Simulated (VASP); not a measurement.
# CeO (Fm-3m) in VASP: further runs

Runs on CeO. Level: PBE. Tasks: single point.

All numbers are computed with VASP 6.6.1; they aren't measurements. Logs are shortened: lines on timing, memory, paths and dates and some standing lists are left out, and cuts for length are marked.

### Step 1. The structure

The structure is cubic, space group Fm-3m (No. 225). Conventional cell: a = 4.966 Å, b = 4.966 Å, c = 4.966 Å, α = 90.00°, β = 90.00°, γ = 90.00°. Ce (site symmetry m-3m) has 6 O at 2.48 Å as nearest neighbours. O (site symmetry m-3m) is surrounded by 6 Ce at 2.48 Å.

The cell comes from a database or a generator and needn't be the stable form of this composition.

### Step 2. Single point, PBE, collinear spin, ferromagnetic start

INCAR

```
ADDGRID = False
ALGO = Normal
EDIFF = 1E-6
ENCUT = 550
GGA = PE
ISIF = 2
ISMEAR = 0
ISPIN = 2
LASPH = True
LCHARG = False
LMAXMIX = 6
LORBIT = 11
LREAL = False
LWAVE = False
MAGMOM = 1 0
NELM = 100
PREC = Accurate
SIGMA = 0.05
```

KPOINTS

```
k-points
0
Gamma
  11 11 11
```

POSCAR

```
CeO
1.0
    0.0000000000      2.4831414422      2.4831414422
    2.4831414422      0.0000000000      2.4831414422
    2.4831414422      2.4831414422      0.0000000000
Ce O
1 1
Direct
    0.0000000000      0.0000000000      0.0000000000
    0.5000000000      0.5000000000      0.5000000000
```

Potentials or basis: VASP PAW PBE potentials, release 64 (Ce, O_s).

Run with:

```console
> cat potpaw_PBE.64/Ce/POTCAR potpaw_PBE.64/O_s/POTCAR > POTCAR
> mpirun -np 1 vasp_std > vasp.out
```

OUTCAR:

```text
EDIFF = 1E-6
   ENCUT = 550
   GGA = PE
   ISIF = 2
   ISMEAR = 0
   ISPIN = 2
   LASPH = True
   LORBIT = 11
   LREAL = False
   NELM = 100
   PREC = Accurate

 Found     56 irreducible k-points:

 Following reciprocal coordinates:
            Coordinates               Weight
  0.000000  0.000000  0.000000      1.000000
  0.090909  0.000000  0.000000      8.000000
  0.181818  0.000000  0.000000      8.000000
  0.272727  0.000000  0.000000      8.000000
  0.363636  0.000000  0.000000      8.000000
  0.454545  0.000000  0.000000      8.000000
   k-points           NKPTS =     56   k-points in BZ     NKDIM =     56   number of bands    NBANDS=     14
   number of dos      NEDOS =    301   number of ions     NIONS =      2
   total plane-waves  NPLWV =  21952
   dimension x,y,z NGX =    28 NGY =   28 NGZ =   28
   dimension x,y,z NGXF=    56 NGYF=   56 NGZF=   56
   ions per type =               1   1
   NGX,Y,Z   is equivalent  to a cutoff of  13.26, 13.26, 13.26 a.u.
   NGXF,Y,Z  is equivalent  to a cutoff of  26.51, 26.51, 26.51 a.u.
 SYSTEM =  unknown system
   PREC   = accura    normal or accurate (medium, high low for compatibility)
   ISTART =      0    job   : 0-new  1-cont  2-samecut
   ICHARG =      2    charge: 1-file 2-atom 10-const
   ISPIN  =      2    spin polarized calculation?
   LNONCOLLINEAR =      F non collinear calculations
   LSORBIT =      F    spin-orbit coupling
   LASPH  =      T    aspherical Exc in radial PAW
   ENCUT  =  550.0 eV  40.42 Ry    6.36 a.u.   6.72  6.72  6.72*2*pi/ulx,y,z
   NELM   =    100;   NELMIN=  2; NELMDL= -5     # of ELM steps
   EDIFF  = 0.1E-05   stopping-criterion for ELM
   LREAL  =      F    real-space projection
   EDIFFG = 0.1E-04   stopping-criterion for IOM
   NSW    =      0    number of steps for IOM
   IBRION =     -1    ionic relax: 0-MD 1-quasi-New 2-CG
   NFREE  =      0    steps in history (QN), initial steepest desc. (CG)
   ISIF   =      2    stress and relaxation
   ISYM   =      2    0-nonsym 1-usesym 2-fastsym
   POTIM  = 0.5000    time-step for ionic-motion
   TEBEG  =    0.0;   TEEND  =   0.0 temperature during run
   PSTRESS=    0.0 pullay stress
   NELECT =      18.0000    total number of electrons
   NUPDOWN=      -1.0000    fix difference up-down
   EMIN   =  10.00;   EMAX   =-10.00  energy-range for DOS
   EFERMI =   0.00;   METHOD = LEGACY
   ISMEAR =     0;   SIGMA  =   0.05  broadening in eV -4-tet -1-fermi 0-gaus
   EFERMI_NEDOS =   21; number of points for ismear=-14 and -15
   IALGO  =     38    algorithm
   IMIX   =      4    mixing-type and parameters
     AMIX     =   0.40;   BMIX     =  1.00
     AMIX_MAG =   1.60;   BMIX_MAG =  1.00
  volume/ion in A,a.u.               =      15.31       103.32
  Fermi-wavevector in a.u.,A,eV,Ry     =   1.371369  2.591511 25.587823  1.880652
  Thomas-Fermi vector in A             =   2.497072
   LORBIT       =     11    0 simple, 1 ext, 2 COOP (PROOUT), +10 PAW based schemes
   GGA     = PE    functional components
   LHFCALC =     F    Hartree Fock is set to
   AEXX    =    0.0000 exact exchange contribution
   IVDW    =     0    specifies the selected vdW correction
   LEPSILON=     F    determine dielectric tensor
   LRPA    =     F    only Hartree local field effects (RPA)
 spin polarized calculation
 Gauss-broadening in eV      SIGMA  =   0.05
  energy-cutoff  :      550.00
  volume of cell :       30.62
 maximum number of plane-waves:       914
   NGX = 13   NGY = 13   NGZ = 13

 number of electron      18.0000000 magnetization       0.0003842

 number of electron      18.0000000 magnetization      -0.0001797

 Free energy of the ion-electron system (eV)
  ---------------------------------------------------
  ext. energy  EPLUGINS =         0.00000000
  ---------------------------------------------------
  free energy    TOTEN  =       -16.65116705 eV

  energy without entropy =      -16.64824467  energy(sigma->0) =      -16.64970586

 E-fermi :  10.3122     XC(G=0): -11.8592

 val. band max:       10.2818231645   @ k =  -0.2727   0.3636   0.0909
 cond. band min:      10.3566598448   @ k =  -0.3636   0.3636   0.1818
 fundamental gap:      0.0748366803
 Fermi energy:        10.3121740687

 spin component 1

 k-point     1 :       0.0000    0.0000    0.0000
  band No.  band energies     occupation
      1     -24.6904      1.00000
      2      -9.0891      1.00000
      3      -6.4641      1.00000
      4      -6.4641      1.00000
      5      -6.4641      1.00000
      6       5.5437      1.00000
      7       5.5437      1.00000
      8       5.5437      1.00000
      9      10.0949      1.00000
     10      11.1672      0.00000
     11      11.1673      0.00000
     12      11.1673      0.00000
     13      11.3147      0.00000
     14      11.3147      0.00000

 k-point     2 :       0.0909    0.0000    0.0000
  band No.  band energies     occupation
      1     -24.6603      1.00000
      2      -9.3217      1.00000
      3      -6.4771      1.00000
      4      -6.4771      1.00000
      5      -6.3239      1.00000
      6       5.3460      1.00000
      7       5.4119      1.00000
      8       5.4119      1.00000
      9       9.9722      1.00000
     10      10.9358      0.00000
     11      10.9358      0.00000
     12      11.1552      0.00000
     13      11.1688      0.00000
     14      11.3445      0.00000

 k-point     3 :       0.1818    0.0000    0.0000
  band No.  band energies     occupation
      1     -24.5778      1.00000
      2      -9.8563      1.00000
      3      -6.5113      1.00000
      4      -6.5113      1.00000
      5      -6.0376      1.00000
      6       4.8766      1.00000
      7       5.0828      1.00000
      8       5.0828      1.00000
      9       9.8271      1.00000
     10      10.7591      0.00000
     11      10.7591      0.00000
     12      11.0575      0.00000
     13      11.1769      0.00000
     14      11.1893      0.00000

 k-point     4 :       0.2727    0.0000    0.0000
  band No.  band energies     occupation
      1     -24.4663      1.00000
      2     -10.4488      1.00000
      3      -6.5550      1.00000
      4      -6.5550      1.00000
      5      -5.7721      1.00000
      6       4.3457      1.00000
      7       4.6947      1.00000
      8       4.6947      1.00000
      9       9.8913      1.00000
     10      10.6590      0.00000
     11      10.6590      0.00000
     12      11.0164      0.00000
     13      11.0722      0.00000
     14      11.0722      0.00000

 k-point     5 :       0.3636    0.0000    0.0000
  band No.  band energies     occupation
      1     -24.3603      1.00000
      2     -10.9333      1.00000
      3      -6.5944      1.00000
      4      -6.5944      1.00000
      5      -5.5895      1.00000
      6       3.9105      1.00000
      7       4.3715      1.00000
      8       4.3715      1.00000
      9      10.1390      1.00000
     10      10.6059      0.00000
     11      10.6059      0.00000
     12      11.0029      0.00000
     13      11.0062      0.00000
     14      11.0062      0.00000

 k-point     6 :       0.4545    0.0000    0.0000
  band No.  band energies     occupation
      1     -24.2955      1.00000
      2     -11.2032      1.00000
      3      -6.6173      1.00000
      4      -6.6173      1.00000
      5      -5.4995      1.00000
      6       3.6692      1.00000
      7       4.1919      1.00000
      8       4.1919      1.00000
      9      10.3684      0.05597
     10      10.5829      0.00000
     11      10.5829      0.00000
     12      10.9778      0.00000
     13      10.9778      0.00000
     14      11.0091      0.00000

 [... further k-points ...]

 spin component 2

 k-point     1 :       0.0000    0.0000    0.0000
  band No.  band energies     occupation
      1     -24.6904      1.00000
      2      -9.0891      1.00000
      3      -6.4641      1.00000
      4      -6.4641      1.00000
      5      -6.4641      1.00000
      6       5.5436      1.00000
      7       5.5436      1.00000
      8       5.5436      1.00000
      9      10.0949      1.00000
     10      11.1673      0.00000
     11      11.1673      0.00000
     12      11.1673      0.00000
     13      11.3147      0.00000
     14      11.3147      0.00000

 k-point     2 :       0.0909    0.0000    0.0000
  band No.  band energies     occupation
      1     -24.6604      1.00000
      2      -9.3217      1.00000
      3      -6.4771      1.00000
      4      -6.4771      1.00000
      5      -6.3239      1.00000
      6       5.3460      1.00000
      7       5.4119      1.00000
      8       5.4119      1.00000
      9       9.9722      1.00000
     10      10.9358      0.00000
     11      10.9358      0.00000
     12      11.1552      0.00000
     13      11.1689      0.00000
     14      11.3446      0.00000

 k-point     3 :       0.1818    0.0000    0.0000
  band No.  band energies     occupation
      1     -24.5779      1.00000
      2      -9.8564      1.00000
      3      -6.5113      1.00000
      4      -6.5113      1.00000
      5      -6.0377      1.00000
      6       4.8766      1.00000
      7       5.0828      1.00000
      8       5.0828      1.00000
      9       9.8271      1.00000
     10      10.7591      0.00000
     11      10.7591      0.00000
     12      11.0575      0.00000
     13      11.1885      0.00000
     14      11.1893      0.00000

 k-point     4 :       0.2727    0.0000    0.0000
  band No.  band energies     occupation
      1     -24.4664      1.00000
      2     -10.4489      1.00000
      3      -6.5551      1.00000
      4      -6.5551      1.00000
      5      -5.7721      1.00000
      6       4.3457      1.00000
      7       4.6946      1.00000
      8       4.6946      1.00000
      9       9.8913      1.00000
     10      10.6591      0.00000
     11      10.6591      0.00000
     12      11.0164      0.00000
     13      11.0722      0.00000
     14      11.0722      0.00000

 k-point     5 :       0.3636    0.0000    0.0000
  band No.  band energies     occupation
      1     -24.3603      1.00000
      2     -10.9333      1.00000
      3      -6.5944      1.00000
      4      -6.5944      1.00000
      5      -5.5895      1.00000
      6       3.9105      1.00000
      7       4.3715      1.00000
      8       4.3715      1.00000
      9      10.1390      1.00000
     10      10.6060      0.00000
     11      10.6060      0.00000
     12      11.0028      0.00000
     13      11.0062      0.00000
     14      11.0062      0.00000

 k-point     6 :       0.4545    0.0000    0.0000
  band No.  band energies     occupation
      1     -24.2955      1.00000
      2     -11.2032      1.00000
      3      -6.6173      1.00000
      4      -6.6173      1.00000
      5      -5.4996      1.00000
      6       3.6692      1.00000
      7       4.1918      1.00000
      8       4.1918      1.00000
      9      10.3684      0.05601
     10      10.5829      0.00000
     11      10.5829      0.00000
     12      10.9779      0.00000
     13      10.9779      0.00000
     14      11.0091      0.00000

 [... further k-points ...]

------------------------ aborting loop because EDIFF is reached ----------------------------------------

  FORCE on cell =-STRESS in cart. coord.  units (eV):
  Direction    XX          YY          ZZ          XY          YZ          ZX
  --------------------------------------------------------------------------------------
  -------------------------------------------------------------------------------------
  Total        0.3529773      0.3529773      0.3529773      0.0000000      0.0000000      0.0000000
  in kB       18.4681326     18.4681326     18.4681326      0.0000000      0.0000000      0.0000000
  external PRESSURE =      18.4681326 kB  Pullay stress =       0.0000000 kB

 VOLUME and BASIS-vectors are now :
 -----------------------------------------------------------------------------
  energy-cutoff  :      550.00
  volume of cell :       30.62
      direct lattice vectors                 reciprocal lattice vectors
     0.000000000  2.483141442  2.483141442    -0.201357841  0.201357841  0.201357841
     2.483141442  0.000000000  2.483141442     0.201357841 -0.201357841  0.201357841
     2.483141442  2.483141442  0.000000000     0.201357841  0.201357841 -0.201357841

 POSITION                                       TOTAL-FORCE (eV/Angst)
 -----------------------------------------------------------------------------------
      0.00000      0.00000      0.00000        -0.000000     -0.000000     -0.000000
      2.48314      2.48314      2.48314         0.000000      0.000000      0.000000
 -----------------------------------------------------------------------------------
    total drift:                                0.000000      0.000000      0.000000

  FREE ENERGIE OF THE ION-ELECTRON SYSTEM (eV)
  ---------------------------------------------------
  free  energy   TOTEN  =       -16.6511670477 eV

  energy  without entropy=      -16.6482446689  energy(sigma->0) =      -16.64970586

 total charge

# of ion       s       p       d       f       tot
--------------------------------------------------
    1        2.021   5.724   0.973   1.112   9.829
    2        1.785   4.125   0.000   0.000   5.910
--------------------------------------------------
tot          3.806   9.848   0.973   1.112  15.739

 magnetization (x)

# of ion       s       p       d       f       tot
--------------------------------------------------
    1       -0.000  -0.000   0.000   0.000  -0.000
    2        0.000  -0.000   0.000   0.000  -0.000
--------------------------------------------------
tot         -0.000  -0.000   0.000   0.000  -0.000
```

Run time: 41 s. Hardware: 1 thread of AMD EPYC 9R45 (Zen 5), shared host; peak memory 0.19 GiB.

These settings aren't checked as converged: the numbers below hold their error.

Results:

```
Free energy                                           : -16.6512 eV
Pressure                                              : 1.8 GPa
Band gap on the k mesh                                : none (metal or under the smearing width)
Net moment                                            : 0.00 μB per cell
Valence electrons inside the program's atomic spheres : Ce 9.83; O 5.91
```

Caveat: the magnetic or orbital state may not be the lowest; spin-orbit coupling is left out, which moves the levels of the heavy elements; without U or exact exchange the f levels are misplaced, which can close gaps and shift moments and volumes.

### Step 3. Single point, PBE, collinear spin, ferromagnetic start

INCAR, as its differences from that of step 2:

```diff
@@ -16,3 +16,3 @@
 NELM = 100
-PREC = Accurate
+PREC = Low
 SIGMA = 0.05
```

KPOINTS is that of step 2.

POSCAR is that of step 2.

Potentials or basis: VASP PAW PBE potentials, release 64 (Ce, O_s).

Run with:

```console
> cat potpaw_PBE.64/Ce/POTCAR potpaw_PBE.64/O_s/POTCAR > POTCAR
> mpirun -np 1 vasp_std > vasp.out
```

It took 20 s on 1 thread of AMD EPYC 9R45 (Zen 5), shared host; peak memory 0.12 GiB.

The run converged, but some of its settings lie outside the range that counts as converged, so its numbers aren't taken as properties of the crystal.

Results:

```
Free energy                                           : -16.6516 eV
Pressure                                              : 1.8 GPa
Band gap on the k mesh                                : none (metal or under the smearing width)
Net moment                                            : 0.00 μB per cell
Valence electrons inside the program's atomic spheres : Ce 9.83; O 5.91
```

Caveat: the magnetic or orbital state may not be the lowest; spin-orbit coupling is left out, which moves the levels of the heavy elements; without U or exact exchange the f levels are misplaced, which can close gaps and shift moments and volumes.
